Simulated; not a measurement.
TlCu2S2 (Thalcusite): the effect of strain

The system is TlCu2S2 (Thalcusite).

```
CELL_PARAMETERS angstrom
-1.88855 1.88855 6.62265
1.88855 -1.88855 6.62265
1.88855 1.88855 -6.62265
ATOMIC_POSITIONS crystal
Tl 0.00000 0.00000 0.00000
Cu 0.25000 0.75000 0.50000
Cu 0.75000 0.25000 0.50000
S 0.64000 0.64000 0.00000
S 0.36000 0.36000 0.00000
```

The cell isn't the ideal one: strained by -1 %.

Alike in all runs:

```yaml
Program: an electronic-structure code
Task: single point
Functional: PBE
Potentials_or_basis: built-in PAW
Cutoff: "420 eV (not typed: the program's choice for these potentials)"
k_mesh: 7 × 7 × 7
Occupations: fermi-dirac, width 0.05 eV
Spin: no spin polarisation
```

```tsv
strain	pressure (GPa)	largest force (eV/Å)
-0.01	0.2	0.66
0.01	-1.1	0.83
0.02	?	?
```

**Question.** What does the run with strain 0.02 give?

**Answer.** Pressure -1.7 GPa; largest force 0.90 eV/Å.

Caveats: the run has no spin polarisation.

Timing: 3 timed runs behind this (PBE single point; inputs of 5 atoms) took 3.3 to 3.4 s of wall time each, on 2 threads of Arm Neoverse V2. The hosts were shared, so the times are rough. The program was a development build.
